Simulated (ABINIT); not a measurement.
**SmB2 in ABINIT: convergence with boxcutmin**

Crystal: SmB2.

```
Sm B
1.0
     3.33414    0.00000    0.00000
    -1.66707    2.88745    0.00000
     0.00000    0.00000    4.03079
Sm B
1 2
Direct
  0.00000 0.00000 0.00000
  0.66667 0.33333 0.50000
  0.33333 0.66667 0.50000
```

The cell comes from a database or a generator and needn't be the stable form of this composition.

| Quantity | Value |
| --- | --- |
| Program | ABINIT 10.8.3 (patched build) |
| Task | single point |
| Functional | PBE |
| Potentials or basis | JTH PAW PBE v2.0 |
| Cutoff | 544 eV |
| k mesh | 6 × 6 × 5 |
| Occupations | fermi-dirac, width 0.05 eV |
| Spin | collinear spin, ferromagnetic start |
| Starting moments | [5.0, 0.0, 0.0] μB |

These are the settings of the first run; the series varies boxcutmin, with any setting tied to it.

Hardware: 1 thread of Intel(R) Xeon(R) Platinum 8259CL CPU @ 2.50GHz (Skylake/Cascade Lake), on a shared host.

Problem. The values tried are 1.3, 1.5, 1.7, 1.85, 2, 2.3, 2.7, loosest first. From which on does the energy stay within 1 meV/atom of the tightest run that finished?

Solution. From 1.5 on.

| boxcutmin | energy less the tightest run, at zero smearing (meV/atom) | pressure (GPa) | largest site moment (μB) | SCF cycles | CPU time (s) | peak memory (GiB) |
| --- | --- | --- | --- | --- | --- | --- |
| 1.3 | -18.08 | -6.93 | 0.20 | 48 | 120 | 0.14 |
| 1.5 | 0.02 | -6.67 | 0.28 | 51 | 130 | 0.14 |
| 1.7 | 0.00 | -6.67 | 0.28 | 44 | 130 | 0.15 |
| 1.85 | 0.00 | -6.67 | 0.28 | 49 | 140 | 0.16 |
| 2 | 0.00 | -6.67 | 0.28 | 46 | 150 | 0.16 |
| 2.3 | 0.00 | -6.67 | 0.28 | 49 | 190 | 0.19 |
| 2.7 | 0.00 | -6.67 | 0.28 | 46 | 250 | 0.23 |

Against the tightest run, the pressure stays within 0.1 GPa from 1.5 on; the largest site moment stays within 0.02 μB from 1.5 on. The tightest run that finished is the yardstick and may itself not be fully converged.

Caveat, for the tightest run too: the k mesh is coarse (spacing up to 0.36 Å⁻¹), so the values aren't converged; the magnetic or orbital state may not be the lowest; the moment fell far below its start of 5 μB, so a state of higher moment may lie lower in energy. The state reached can hang on the start; a lower one may exist.
